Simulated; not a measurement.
Bulk crystal (TiPbO$_{3}$) after relaxation:

```cif
data_structure
_symmetry_space_group_name_H-M 'P4mm'
_symmetry_Int_Tables_number 99
_cell_length_a 3.8626
_cell_length_b 3.8626
_cell_length_c 4.2484
_cell_angle_alpha 90.000
_cell_angle_beta 90.000
_cell_angle_gamma 90.000
_cell_volume 63.38
loop_
_atom_site_label
_atom_site_type_symbol
_atom_site_symmetry_multiplicity
_atom_site_Wyckoff_symbol
_atom_site_fract_x
_atom_site_fract_y
_atom_site_fract_z
_atom_site_occupancy
Ti1 Ti 1 b 0.50000 0.50000 0.53215 1
Pb1 Pb 1 a 0.00000 0.00000 0.99233 1
O1 O 1 b 0.50000 0.50000 0.11726 1
O2 O 2 c 0.50000 0.00000 0.61973 1
```

Miller indices refer to the conventional cell of P4mm (No. 99), a = 3.863 Å, b = 3.863 Å, c = 4.248 Å, α = 90.00°, β = 90.00°, γ = 90.00°. The bulk's gap is 1.69 eV.

Computed with DFT PBEsol, scalar-relativistic, plane waves, PAW. Cutoff 420 eV, Gaussian smearing of 0.05 eV, no spin polarisation. A dipole correction acts along the normal.

This cut of an insulator is polar or leaves open shells, so the slab is metallic here; real surfaces compensate by reconstruction or adsorbates. The slab's middle planes relax by over 3 % too, so it holds no bulk-like region.

A relaxed slab with low-index faces, about a nanometre thick, has these properties:

| Item | Value |
| --- | --- |
| Surface energy (mean of both faces) | 1.98 J/m² |
| Gap of the slab on the mesh | none (metal or semimetal) |
| Work function | 2.55 eV (top), 9.80 eV (bottom) |
| Dipole of the slab along +c, per cell | 0.60 e·Å |

Problem. Which low-index plane was cut, and which atoms end it?

Solution. The (001) plane, with Pb in the top plane and O in the bottom one as cut, before relaxation. The planes from bottom to top: O, Ti, O2, Pb, O, Ti, O2, Pb, O, Ti, O2, Pb.

Spin-orbit coupling is left out, which matters for the bands of heavy elements. Spin polarisation was left out, and a magnetic state may lie lower.

Wall-clock times, where recorded: PBEsol single point (2 runs, 5 to 15 atoms), 13 to 28 s each; PBEsol cell relaxation (5 atoms), 2 min; PBEsol relaxation (15 atoms), 5.4 min. They ran on 2 threads of Intel Xeon Platinum 8259CL (Skylake/Cascade Lake) or Intel Xeon Platinum 8488C (Sapphire Rapids). Launch command: `dft run input.yaml --threads 2 --pin off --max-ram 5120MiB --backend cpu --events-out ev --progress --plain --runs-dir out`. The times give a sense of scale, and aren't a controlled comparison. The hosts were shared with other jobs. The program was a development build.
